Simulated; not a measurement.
## GaP: the effect of functional

The system is GaP.

```
Ga P
1.0
     1.95588    1.12923    6.47340
    -1.95588    1.12923    6.47340
     0.00000   -2.25846    6.47340
Ga P
2 2
Direct
  0.56463 0.56463 0.56463
  0.43537 0.43537 0.43537
  0.94261 0.94261 0.94261
  0.05739 0.05739 0.05739
```

Measurements of this composition are mostly on another form, of space group No. 216.

The cell isn't the ideal one: volume scaled by 1.02.

Alike in all runs:

```yaml
Program: an electronic-structure code
Task: single point
Potentials_or_basis: all-electron LAPW, scalar-relativistic
Cutoff: 280 eV (chosen from the basis error)
Basis_error_allowed: 0.002 eV/atom
k_mesh: 8 × 8 × 8
Occupations: fermi-dirac, width 0.05 eV
Spin: no spin polarisation
```

```tsv
functional	gap on the mesh (eV)	pressure (GPa)	largest force (eV/Å)
LDA	0.70	-5.9	0.07
PBEsol	0.73	-4.1	0.05
r2SCAN	?	?	?
```

Problem. What does the run with functional r2SCAN give?

Solution. gap on the mesh 1.06 eV; pressure -3.7 GPa; largest force 0.04 eV/Å.

A k mesh can miss the band edges.

Wall times with 4 atoms in the input: LDA single point, 22 s; PBEsol single point, 22 s; r2SCAN single point, 24 s. They ran on 2 threads of Arm Neoverse V2. Each time covers all that its run computed. The hosts were shared, and the program was a development build.
